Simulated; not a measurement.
CsMgPO4: do the settings matter for the field gradients?

Cell: a COD entry, ions relaxed with PBE at fixed cell.

```xyz
28
Lattice="5.5034 0.0000 0.0000 0.0000 8.9550 0.0000 -5.3887 0.0000 9.5813" Properties=species:S:1:pos:R:3 pbc="T T T"
Cs   -1.2710    8.9271    7.5714
Cs   -1.3086    4.4496    6.8005
Cs    1.3857    0.0280    2.0099
Cs    1.4233    4.5055    2.7808
Mg   -1.3798    7.3268    4.0224
Mg    4.1889    2.8493    0.7682
Mg    1.4945    1.6282    5.5589
Mg   -4.0742    6.1057    8.8131
P     4.0803    6.3011    0.8144
P    -1.2712    1.8236    3.9762
P    -3.9656    2.6539    8.7669
P     1.3859    7.1314    5.6051
O    -2.3676    6.8236    9.3832
O    -0.2121    2.3461    4.9888
O     2.4823    2.1314    0.1981
O     0.3268    6.6089    4.5925
O     3.6880    6.7866    2.2295
O    -0.8789    2.3091    2.5612
O    -3.5733    2.1684    7.3518
O     0.9936    6.6459    7.0201
O    -0.0314    6.8693    0.4177
O     2.8404    2.3918    4.3730
O     0.1461    2.0857    9.1636
O    -2.7257    6.5632    5.2083
O     4.1252    4.7613    0.7946
O    -1.3162    0.2838    3.9961
O    -4.0105    4.1937    8.7867
O     1.4308    8.6712    5.5852
```

Atoms are numbered from 1 in the order listed; like atoms form one site, named after its first atom.

Reference run. Level of theory: DFT, PBE, plane waves and PAW, scalar-relativistic, 420 eV cutoff, Γ-centred 4×3×2 k-points, Fermi–Dirac smearing 0.02 eV.

(1) The input is changed as follows: `total_charge`: not typed → 1. What happens to V_zz (10²¹ V/m²) and η?

Answers

(1) 

```json
{"site": "Cs", "atom": "1", "V_zz reference": "2.47", "η reference": "0.89", "V_zz changed": "2.25", "η changed": "0.87"}
{"site": "Mg", "atom": "5", "V_zz reference": "0.47", "η reference": "0.30", "V_zz changed": "0.48", "η changed": "0.34"}
{"site": "P", "atom": "9", "V_zz reference": "0.21", "η reference": "0.71", "V_zz changed": "0.31", "η changed": "0.82"}
{"site": "O13", "atom": "13", "V_zz reference": "8.88", "η reference": "0.08", "V_zz changed": "8.17", "η changed": "0.09"}
{"site": "O17", "atom": "17", "V_zz reference": "9.13", "η reference": "0.10", "V_zz changed": "8.15", "η changed": "0.19"}
{"site": "O21", "atom": "21", "V_zz reference": "8.73", "η reference": "0.08", "V_zz changed": "8.21", "η changed": "0.07"}
{"site": "O25", "atom": "25", "V_zz reference": "9.25", "η reference": "0.02", "V_zz changed": "8.25", "η changed": "0.35"}
```

The largest change of V_zz is on O25, from 9.25 to 8.25. In per cent, |V_zz| changes by -9 on Cs, -11 to -6 on O (all sites that start above 2). Where |V_zz| stays above 0.1 and the axes keep their order, η moves most on O25, from 0.02 to 0.35. On O17 V_xx and V_yy change places (or their axes turn by over 50°), so the two values of η hide a larger change. The changed cell holds a charge of +1 on a uniform background, so it isn't the neutral crystal. It has an odd number of electrons and no spin polarisation, so the extra carrier is shared by both spins and spread out, where a real one carries spin and can localise. At these positions, which the reference run relaxed to, the changed run has forces up to 0.3 eV/Å, so its atoms aren't at their own equilibrium. The gap no longer holds the Fermi energy in the changed run, so its gradients also hang on the k-mesh and the smearing.

On the reference run: Without spin–orbit coupling (the program notes it for Cs) the gradients can shift by some per cent, and by up to a factor of two, as the program warns. The database positions were far from equilibrium, so the relaxed structure may not be the compound's real one.

Cost: of two timed runs behind this (inputs of 28 atoms), the shorter took 53 s of wall time and the longer 3.5 min, on one thread of Intel Xeon 6975P-C (Granite Rapids). Launch command: `dft run input.yaml --threads 1 --pin off --max-ram 3072MiB --backend cpu --events-out ev --progress --plain --runs-dir out`. The hosts were shared, and the program was a development build.
